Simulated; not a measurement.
Runs of the program on EuAl2Ge2. It takes space group P-3m1 (No. 164, trigonal). Conventional cell: a = 4.214 Å, b = 4.214 Å, c = 7.320 Å, α = 90.00°, β = 90.00°, γ = 120.00°. Eu (site symmetry -3m) is surrounded by 6 Ge at 3.13 Å and 6 Al at 3.60 Å. Around Ge (site symmetry 3m) lie 4 Al at 2.53 to 2.71 Å. Al (site symmetry 3m) has 4 Ge at 2.53 to 2.71 Å as nearest neighbours.

```tsv
level	gap on the mesh (eV)	pressure (GPa)	moment (μB)	relaxed volume (Å³/atom)
PBE+D3(BJ)-ATM	none	0.0	6.83	(b)
PBE+D4	none	0.0	6.83	21.52
PBE+D3(BJ)	none	0.0	(a)	21.44
PBE	none	0.0	6.83	22.36
```

Alike in all rows: task relaxation of cell and atoms; potentials or basis built-in PAW; spin collinear, ferromagnetic start; cell relaxed; k mesh 7 × 7 × 4; cutoff (eV) 420; smearing fermi-dirac 0.05 eV.

**Question.** Fill in the values left out.

**Answer.** (a) 6.84; (b) 21.53.

Caveats: the plane-wave basis is chosen anew once the cell has moved, so the energies of steps on either side of that aren't comparable; spin-orbit coupling is left out, which moves the levels of the heavy elements; without U or exact exchange the f levels are misplaced, which can close gaps and shift moments and volumes; pairwise dispersion overbinds metals, which lowers pressure and volume (some runs).

A k mesh can miss the band edges, and the runs leave out spin-orbit coupling on Eu, Ge.

A gap of «none» marks a metal or a gap under the smearing width.

Time and hardware: 4 timed runs behind this (inputs of 5 atoms) took 56 s of wall time each, on 2 threads of Arm Neoverse V1. Among them: PBE cell relaxation, 56 s; PBE+D4 cell relaxation, 56 s; PBE+D3(BJ) cell relaxation, 56 s. This isn't a like-for-like benchmark. The hosts were shared with other jobs. The program was a development build.
